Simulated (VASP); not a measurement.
Here is a VASP 6.6.1 calculation.

INCAR

```
SYSTEM = TmIn
PREC = Accurate
ENCUT = 600
EDIFF = 1E-6
ISMEAR = 0
SIGMA = 0.02
LREAL = .False.
LASPH = .True.
NELM = 100
ALGO = Fast
ISIF = 2
LWAVE = .False.
LCHARG = .False.
ISPIN = 2
MAGMOM = 2 0
LORBIT = 11
LMAXMIX = 6
GGA = PE
NBANDS = 22
```

KPOINTS

```
Automatic mesh
0
Gamma
  7 7 7
  0 0 0
```

The input POSCAR:

```
TmIn
3.739
    1.000000000000      0.000000000000      0.000000000000
    0.000000000000      1.000000000000      0.000000000000
    0.000000000000      0.000000000000      1.000000000000
Tm In
1 1
Direct
    0.5000000000      0.5000000000      0.5000000000
    0.0000000000      0.0000000000      0.0000000000
```

Potentials or basis: VASP PAW PBE potentials, release 64 (Tm_3, In_d), 4f in core.

Launch:

```bash
$ cat potpaw_PBE.64/Tm_3/POTCAR potpaw_PBE.64/In_d/POTCAR > POTCAR
$ mpirun -np 1 vasp_std > vasp.out
```

Q: Estimate the net moment.

A: 0.00 μB per cell.

Q: Estimate the pressure.

A: -1.1 GPa.

Caveat: the magnetic or orbital state may not be the lowest. The state reached can hang on the start; a lower one may exist.

The PBE single point behind this (2 atoms in its input) took 44 s of wall time on one MPI rank of Intel Xeon Platinum 8488C (Sapphire Rapids). The host was shared, so the time is rough.
